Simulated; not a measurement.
# WS2 (Tungstenite) (P6_3/mmc): a series of runs

One crystal, WS2 (Tungstenite), is run at these levels: PBE+U, revPBE+D3(BJ), PBE; tasks: relaxation of cell and atoms, single point.

Everything below comes from runs of the program. Logs are shortened: lines on timing, memory, paths and dates and some standing lists are left out, and cuts for length are marked.

## Step 1: Starting point

Symmetry: P6_3/mmc, No. 194, hexagonal system. Conventional cell: a = 3.180 Å, b = 3.180 Å, c = 12.500 Å, α = 90.00°, β = 90.00°, γ = 120.00°. W (site symmetry -6m2) has 6 S at 2.41 Å as nearest neighbours. Around S (site symmetry 3m) lie 3 W at 2.41 Å.

## Step 2: Relaxation of cell and atoms, PBE+U

File input.yaml:

```yaml
crystal:
  lattice:
    - [3.18, 0.0, 0.0]
    - [-1.59, 2.753960784, 0.0]
    - [0.0, 0.0, 12.5]
  atoms:
    - { symbol: W, position: [0.6666666667, 0.3333333333, 0.75] }
    - { symbol: W, position: [0.3333333333, 0.6666666667, 0.25] }
    - { symbol: S, position: [0.6666666667, 0.3333333333, 0.375] }
    - { symbol: S, position: [0.3333333333, 0.6666666667, 0.875] }
    - { symbol: S, position: [0.6666666667, 0.3333333333, 0.125] }
    - { symbol: S, position: [0.3333333333, 0.6666666667, 0.625] }
hamiltonian:
  xc: pbe
  pseudopotentials: { kind: paw }
  hubbard: { sites: [{ species: W, l: d, u_eff: 5.3 }] }
kpoints:
  mp_grid: { grid: [10, 10, 3] }
scf:
  occupations: { method: fermi_dirac, width: 0.05 }
output:
  forces: true
  stress: true
relax:
  f_tol: 0.01
  max_steps: 40
  cell: { stress_tol: 0.05 }
```

Potentials or basis: built-in PAW.

Command:

```bash
dft run input.yaml --threads 2 --pin off --max-ram 5120MiB --backend cpu --events-out ev --progress --plain --runs-dir out
```

What it wrote:

```text
Warning: RAYON_NUM_THREADS=2 ignored (pool sized by the plan → 2); use --threads N
W: projections on atomic orbitals take those of the free atom [Kr 4d10 4f14] 5s2 5p6 5d4 6s2, of charge +0.00 (hamiltonian.pseudopotentials.projection_atoms); the dataset's partial waves leave at most 6.5e-5 of an orbital's norm unspanned inside its sphere
S: projections on atomic orbitals take those of the free atom [Ne] 3s2 3p4, of charge +0.00 (hamiltonian.pseudopotentials.projection_atoms); the dataset's partial waves leave at most 1.6e-7 of an orbital's norm unspanned inside its sphere
Engine: dft, aarch64-unknown-linux-gnu
Pseudopotentials: kind: paw
Pseudopotential: W, paw, valence charge 14, recommended cutoff 420 eV (normal), W.paw
Pseudopotential: S, paw, valence charge 6, recommended cutoff 420 eV (normal), S.paw
Functional definition: PBE
  parameter kappa = 0.804
  parameter beta = 0.06672455060314922
  exchange = pbe_x(kappa = kappa, mu = beta*pi^2/3)
  correlation = pbe_c(beta = beta)
Crystal: 6 atoms, lattice volume = 109.470 Å³
Basis set: ecut = 420 eV, 2129 PW (Γ), exchange–correlation on 48×48×180 points (8 copies of the dense FFT grid, shifted against one another)
Bands: 32, of which v1, the nominal top of the filled ones, is band 26 counted from 1 (25 counted from 0)
Symmetry: 24 space group operations
Space group: P63/mmc (ITA 194), of the structure as read, at distance tolerance 4.8e-5 Å
k-points: 28 of 300
Non-local potential: W, projectors of the file, l = 0: 3, l = 1: 2, l = 2: 2, l = 3: 1
Non-local potential: S, projectors of the file, l = 0: 2, l = 1: 2, l = 2: 2
PAW form: soft (Blöchl's): semilocal exchange-correlation on the pseudo side does not see the compensation charge
PAW one-centre angular grid: W, 590 points (default); XC on 64 Gauss nodes
PAW one-centre angular grid: S, 110 points (default); XC on 64 Gauss nodes
Initial density: superposition of atomic densities (chi_scale 0.1, normalization cell, long waves of neutral atoms under a Hubbard term (reshape's long-wave potential 0.03 eV rms, cloud 2.67 Å wide))
Initial wavefunctions: pseudopotential atomic-orbital guess
Functional: x = pbe(κ = 0.804, μ = 0.2195149727645171), c = pbe(β = 0.06672455060314922)
SCF iter   1: F=—  HF=-24369.942913 eV  |F-HF|=—  |Δ(HF+E_count)|=         —  Δρ=4.61e-2  dr2=2.64e0  ethr=3.10e-3  ⟨swp⟩=6.3  Hψ=4233  notcnv=0
preconditioner: auto → Resta (q_TF=auto, 2.410 Å⁻¹)  ε∞=6.9  [insulator: Δε(μ)=1.077 eV  Ē_g=8.731 eV  σ=0.050 eV  W_gap=1.00  n_scr=26 (ndim 8)  ℏωp=21.3 eV  f_vac=0.005  D(μ)=0.00/eV (n_scr^D=0)  ε∞_Penn≈6.9]
SCF iter   2: F=—  HF=-24369.673421 eV  |F-HF|=—  |Δ(HF+E_count)|=   2.69e-1  Δρ=2.27e-2  dr2=1.04e0  ethr=3.10e-3  ⟨swp⟩=2.0  Hψ=1621  notcnv=0  defer=12
SCF iter   3: F=—  HF=-24369.678249 eV  |F-HF|=—  |Δ(HF+E_count)|=   4.83e-3  Δρ=8.62e-3  dr2=1.18e-1  ethr=2.01e-3  ⟨swp⟩=2.1  Hψ=1433  notcnv=0  defer=12
SCF iter   4: F=—  HF=-24369.675471 eV  |F-HF|=—  |Δ(HF+E_count)|=   2.78e-3  Δρ=2.46e-3  dr2=8.77e-3  ethr=2.27e-4  ⟨swp⟩=2.6  Hψ=1488  notcnv=0  defer=19
SCF iter   5: F=—  HF=-24369.679819 eV  |F-HF|=—  |Δ(HF+E_count)|=   4.35e-3  Δρ=6.24e-4  dr2=5.64e-4  ethr=1.69e-5  ⟨swp⟩=2.1  Hψ=1407  notcnv=0  defer=19
SCF iter   6: F=—  HF=-24369.680391 eV  |F-HF|=—  |Δ(HF+E_count)|=   5.72e-4  Δρ=2.04e-4  dr2=9.53e-5  ethr=1.08e-6  ⟨swp⟩=2.0  Hψ=1378  notcnv=0  defer=19
SCF iter   7: F=—  HF=-24369.680428 eV  |F-HF|=—  |Δ(HF+E_count)|=   3.77e-5  Δρ=3.60e-5  dr2=1.86e-6  ethr=1.83e-7  ⟨swp⟩=2.0  Hψ=1310  notcnv=0  defer=19
SCF iter   8: F=—  HF=-24369.680433 eV  |F-HF|=—  |Δ(HF+E_count)|=   5.12e-6  Δρ=8.97e-6  dr2=1.03e-7  ethr=3.57e-9  ⟨swp⟩=2.2  Hψ=1556  notcnv=0  defer=19
SCF iter   9: F=-24369.680434 eV  HF=-24369.680434 eV  |F-HF|=1.07e-8  |Δ(HF+E_count)|=   2.66e-7  Δρ=2.44e-6  dr2=1.50e-8  ethr=1.92e-10  ⟨swp⟩=5.0  Hψ=3270  notcnv=0
SCF 1 converged in 9 iterations: F = -24369.680434 eV  dr2 = 1.50e-8
relax step   1: F+E_penalty+E_count = -24369.68043365 eV  Δ(F+E_penalty+E_count) = +0.000e0 eV  max|allowed force component| = 1.596e-1 eV/Å  Δτ_max = 0.0000 Å  P = +2.805 GPa  Ω = 109.470 Å³  (9 SCF iters, dr2 threshold 1.00e-7 eV, accepted)
Crystal: 6 atoms, lattice volume = 117.768 Å³
Basis set: ecut = 420 eV, 2347 PW (Γ), exchange–correlation on 48×48×180 points (8 copies of the dense FFT grid, shifted against one another)
Initial density: handed on by an earlier stage of this run
Initial wavefunctions: those handed on with the density
iter 1 solved again at ethr=1.08e-4 eV; its pass at ethr=3.10e-3 eV (dr2=5.62e-2 eV) is discarded
SCF iter   1: F=—  HF=-24369.734924 eV  |F-HF|=—  |Δ(HF+E_count)|=         —  Δρ=6.64e-3  dr2=5.49e-2  ethr=1.08e-4  ⟨swp⟩=1.6  Hψ=5169  notcnv=0
[... 92 lines left out ...]
SCF iter   5: F=—  HF=-24369.764041 eV  |F-HF|=—  |Δ(HF+E_count)|=   8.35e-6  Δρ=2.08e-5  dr2=1.17e-6  ethr=2.54e-8  ⟨swp⟩=2.0  Hψ=1251  notcnv=0
SCF iter   6: F=—  HF=-24369.764042 eV  |F-HF|=—  |Δ(HF+E_count)|=   1.20e-6  Δρ=1.12e-5  dr2=2.55e-7  ethr=2.24e-9  ⟨swp⟩=2.1  Hψ=1403  notcnv=0
SCF iter   7: F=-24369.764043 eV  HF=-24369.764043 eV  |F-HF|=2.99e-9  |Δ(HF+E_count)|=   1.67e-8  Δρ=2.22e-6  dr2=1.07e-8  ethr=8.44e-11  ⟨swp⟩=4.0  Hψ=3804  notcnv=0
SCF 9 converged in 7 iterations: F = -24369.764043 eV  dr2 = 1.07e-8
relax step   9: F+E_penalty+E_count = -24369.76404251 eV  Δ(F+E_penalty+E_count) = -9.138e-4 eV  max|allowed force component| = 2.042e-3 eV/Å  Δτ_max = 0.0162 Å  P = +0.033 GPa  Ω = 126.182 Å³  energy of the carried Pulay correction = -2.214e-4 eV  (7 SCF iters, dr2 threshold 4.39e-8 eV, accepted)
Crystal: 6 atoms, lattice volume = 129.241 Å³
Basis set: ecut = 420 eV, 2593 PW (Γ), exchange–correlation on 48×48×192 points (8 copies of the dense FFT grid, shifted against one another)
iter 1 solved again at ethr=1.56e-5 eV; its pass at ethr=3.10e-3 eV (dr2=8.13e-3 eV) is discarded
SCF iter   1: F=—  HF=-24369.765980 eV  |F-HF|=—  |Δ(HF+E_count)|=         —  Δρ=2.90e-3  dr2=7.99e-3  ethr=1.56e-5  ⟨swp⟩=2.1  Hψ=5430  notcnv=0
[... 40 lines left out ...]
SCF iter   4: F=—  HF=-24369.764548 eV  |F-HF|=—  |Δ(HF+E_count)|=   7.65e-7  Δρ=9.36e-6  dr2=3.49e-7  ethr=3.05e-9  ⟨swp⟩=2.6  Hψ=1421  notcnv=0
SCF iter   5: F=—  HF=-24369.764548 eV  |F-HF|=—  |Δ(HF+E_count)|=   8.09e-8  Δρ=2.85e-6  dr2=2.32e-8  ethr=6.72e-10  ⟨swp⟩=2.1  Hψ=1245  notcnv=0
SCF iter   6: F=—  HF=-24369.764548 eV  |F-HF|=—  |Δ(HF+E_count)|=   2.16e-8  Δρ=9.99e-7  dr2=2.00e-9  ethr=4.46e-11  ⟨swp⟩=2.1  Hψ=1394  notcnv=0
SCF iter   7: F=—  HF=-24369.764548 eV  |F-HF|=—  |Δ(HF+E_count)|=   1.82e-9  Δρ=2.61e-7  dr2=1.25e-10  ethr=3.84e-12  ⟨swp⟩=2.1  Hψ=1394  notcnv=0
SCF iter   8: F=-24369.764548 eV  HF=-24369.764548 eV  |F-HF|=1.09e-11  |Δ(HF+E_count)|=  1.46e-10  Δρ=3.51e-8  dr2=2.15e-12  ethr=1.00e-12  ⟨swp⟩=5.0  Hψ=3351  notcnv=0
SCF 13 converged in 8 iterations: F = -24369.764548 eV  dr2 = 2.15e-12
relax step  13: F+E_penalty+E_count = -24369.76454772 eV  Δ(F+E_penalty+E_count) = +3.788e-5 eV  max|allowed force component| = 4.987e-4 eV/Å  Δτ_max = 0.0022 Å  P = +0.002 GPa  Ω = 130.871 Å³  energy of the carried Pulay correction = -1.020e-3 eV  (8 SCF iters, accepted)
Basis set: ecut = 420 eV, 2605 PW (Γ), exchange–correlation on 48×48×200 points (8 copies of the dense FFT grid, shifted against one another)
iter 1 solved again at ethr=4.74e-7 eV; its pass at ethr=3.10e-3 eV (dr2=2.46e-4 eV) is discarded
SCF iter   1: F=—  HF=-24369.764970 eV  |F-HF|=—  |Δ(HF+E_count)|=         —  Δρ=1.31e-4  dr2=1.45e-6  ethr=4.74e-7  ⟨swp⟩=4.1  Hψ=6880  notcnv=0
SCF iter   2: F=—  HF=-24369.765446 eV  |F-HF|=—  |Δ(HF+E_count)|=   4.77e-4  Δρ=6.73e-5  dr2=3.78e-7  ethr=2.79e-9  ⟨swp⟩=3.2  Hψ=1885  notcnv=0
SCF iter   3: F=—  HF=-24369.765616 eV  |F-HF|=—  |Δ(HF+E_count)|=   1.70e-4  Δρ=2.36e-6  dr2=2.50e-9  ethr=7.26e-10  ⟨swp⟩=2.2  Hψ=1642  notcnv=0
SCF iter   4: F=—  HF=-24369.765616 eV  |F-HF|=—  |Δ(HF+E_count)|=   1.51e-8  Δρ=4.67e-7  dr2=2.52e-10  ethr=4.81e-12  ⟨swp⟩=2.4  Hψ=1656  notcnv=0
SCF iter   5: F=-24369.765616 eV  HF=-24369.765616 eV  |F-HF|=7.28e-12  |Δ(HF+E_count)|=  3.42e-10  Δρ=1.38e-7  dr2=4.34e-11  ethr=1.00e-12  ⟨swp⟩=6.0  Hψ=3788  notcnv=0
SCF 14 converged in 5 iterations: F = -24369.765616 eV  dr2 = 4.34e-11
relax step  14: F+E_penalty+E_count = -24369.76561586 eV  Δ(F+E_penalty+E_count) = -1.068e-3 eV  max|allowed force component| = 2.773e-4 eV/Å  Δτ_max = 0.0000 Å  P = -0.002 GPa  Ω = 130.871 Å³  stress off target by 6.70e-3 GPa  SCF on the basis re-selected at this cell (its energy is not comparable with the rows above)  (5 SCF iters)
basis re-selected at this cell: Δ(F+E_penalty+E_count) = -1.068e-3 eV, ΔP = -0.004 GPa vs the last step (what re-selecting the basis moved, of the pressure what is left beyond the Pulay correction that the steps carried, after the strain that the cell walked since its last selection, with what the two solves' SCF thresholds leave and, on support functions, any second-order correction that the steps lacked; it is no measure of the basis error at this ecutwfc). The dense FFT grid was sized anew with the basis: this SCF ran on 24×24×100 points, the steps before it on 24×24×96, so part of this shift can come from that change (see relax.cell in the input reference). This SCF's stress stands 6.70e-3 GPa from its target on what of the cell is left free (relax.cell.stress_tol is 5.00e-2 GPa) and its largest allowed force component is 2.77e-4 eV/Å (relax.f_tol is 1.00e-2 eV/Å): within both
SCF converged after 5 iterations
Free energy (F): -24369.765616 eV
Harris-Foulkes:  -24369.765616 eV  (|F-HF|=7.28e-12)
Internal energy: -24369.765616 eV  (E = F + TS)
E sigma→0 (E₀):  -24369.765616 eV
Fermi energy:    8.631928 eV
--- Per-component energies (eV) ---
  E_band       = -534.491597
  E_kinetic    = 1329.411251
  E_local      = -5357.140332  (includes V_loc(G=0)·N_el)
  E_nonlocal   = 114.494262
  E_hartree    = 2238.486176
  E_xc         = -923.138412
  E_vxc        = -828.433822  (∫ρ·V_xc dr)
  E_hubbard    = 13.042072  (on-site DFT+U / exact-exchange correction)
  E_vhub       = 0.107655  (the Hubbard potential's part of the band-sum identity)
  E_paw        = -19526.016487  (= ΣΔE_a)
  E_vpaw       = -269.902386  (= ΣTr[D̂ρ^β])
  E_aug_tail   = -0.000119  (compensation charges beyond the density's cutoff)
  E_ewald      = -2258.904027
  E_smearing   = -0.000000  (= −TS)
  E_closure    = -0.000000  (closes the sum)
  Σ components = -24369.765616   (vs F -24369.765616, Δ=0.00e0)
--- Forces (eV/Å), atoms counted from 1 ---
  atom   1  W      0.00000000    -0.00000000    -0.00000000
  atom   2  W      0.00000000     0.00000000     0.00000000
  atom   3  S      0.00000000     0.00000000     0.00027729
  atom   4  S     -0.00000000     0.00000000     0.00027729
  atom   5  S      0.00000000     0.00000000    -0.00027729
  atom   6  S     -0.00000000     0.00000000    -0.00027729
  max |Σ_I F_I| component: 5.78e-18 eV/Å
--- Stress (GPa, compression-positive) ---
       -0.006602      -0.000000       0.000000
        0.000000      -0.006602      -0.000000
        0.000000      -0.000000       0.006701
  P = ⅓ Tr σ = -0.0022 GPa (-0.022 kbar)
Occupation matrices written to <dir>
--- Relaxed structure (12 steps of the walk, 12 accepted, 2 SCFs on fresh bases) ---
  F+E_penalty+E_count = -24369.76561586 eV   max|allowed force component| = 2.773e-4 eV/Å   (the final SCF, on the basis selected at the relaxed cell)
  cell:  # Å, volume = 130.8706 Å³
    - [3.1951057258944826, 8.908900873949998e-33, -2.176464387752913e-32]
    - [-1.5975528629472413, 2.7670427264017414, 1.0586655515199676e-32]
    - [-9.763089419781516e-32, -1.3420054185266689e-33, 14.802705753972589]
  atoms:
    - { symbol: W, position: [0.6666666666666665, 0.33333333333333326, 0.75] }
    - { symbol: W, position: [0.33333333333333326, 0.6666666666666665, 0.24999999999999997] }
    - { symbol: S, position: [0.6666666666666665, 0.33333333333333326, 0.3560627638515758] }
    - { symbol: S, position: [0.33333333333333326, 0.6666666666666665, 0.856062763851576] }
    - { symbol: S, position: [0.6666666666666665, 0.33333333333333326, 0.14393723614842413] }
    - { symbol: S, position: [0.33333333333333326, 0.6666666666666665, 0.6439372361484241] }
```

Run time: 47 s. Hardware: 2 threads of Arm Neoverse V1, shared host; peak memory 0.51 GiB.

Results:

- Free energy: -24369.7656 eV
- Relaxed volume: 21.81 Å³/atom
- Relaxed cell: a = 3.195 Å, b = 3.195 Å, c = 14.803 Å, α = 90.00°, β = 90.00°, γ = 120.00°
- Space group after relaxing (to 0.05 Å): P6_3/mmc (No. 194)
- Energy gained by relaxing: 14.2 meV/atom
- Ionic steps: 14
- Pressure after relaxing: 0.0 GPa
- Band gap on the k mesh: 1.68 eV

The path:
| step | energy change (eV) | largest force (eV/Å) | volume (Å³) |
| --- | --- | --- | --- |
| 1 | 0.0000 | 0.1596 | 109.47 |
| 2 | -0.0452 | 0.1618 | 117.77 |
| 3 | -0.0708 | 0.0101 | 119.24 |
| 4 | -0.0750 | 0.0060 | 121.36 |
| 5 | -0.0767 | 0.0092 | 123.20 |
| 6 | -0.0769 | 0.0090 | 124.67 |
| 7 | -0.0769 | 0.0012 | 124.72 |
| 8 | -0.0827 | 0.0019 | 124.72 |
| 9 | -0.0836 | 0.0020 | 126.18 |
| 10 | -0.0842 | 0.0257 | 129.24 |
| 11 | -0.0843 | 0.0018 | 129.68 |
| 12 | -0.0842 | 0.0021 | 130.65 |
| 13 | -0.0841 | 0.0005 | 130.87 |
| 14 | -0.0852 | 0.0003 | 130.87 |

Final structure:
```yaml
crystal:
  lattice:
    - [3.19511, 0.00000, 0.00000]
    - [-1.59755, 2.76704, 0.00000]
    - [0.00000, 0.00000, 14.80271]
  atoms:
    - { symbol: W, position: [0.66667, 0.33333, 0.75000] }
    - { symbol: W, position: [0.33333, 0.66667, 0.25000] }
    - { symbol: S, position: [0.66667, 0.33333, 0.35606] }
    - { symbol: S, position: [0.33333, 0.66667, 0.85606] }
    - { symbol: S, position: [0.66667, 0.33333, 0.14394] }
    - { symbol: S, position: [0.33333, 0.66667, 0.64394] }
```

Eigenvalues of the final occupation matrices:
```
  site  spin  trace               eigenvalues
site 1     1   2.45  0.43 0.43 0.50 0.50 0.60
site 2     1   2.45  0.43 0.43 0.50 0.50 0.60
```

Caveat: the volume moved by over 15 %; odd divisions of the mesh miss points on the zone boundary, where band edges often lie, so the gap on the mesh can be too wide; the plane-wave basis is chosen anew once the cell has moved, so the energies of steps on either side of that aren't comparable; spin-orbit coupling is left out, which moves the levels of the heavy elements; this functional lacks dispersion, which binds the layers, so the pressure and a relaxed spacing across them are unreliable, and here the layers came unbound; the volume moved by +20 % from the deposited cell, more than functionals usually miss. Zero-point motion and thermal expansion aren't in these numbers.

[end of part 1 of 2]
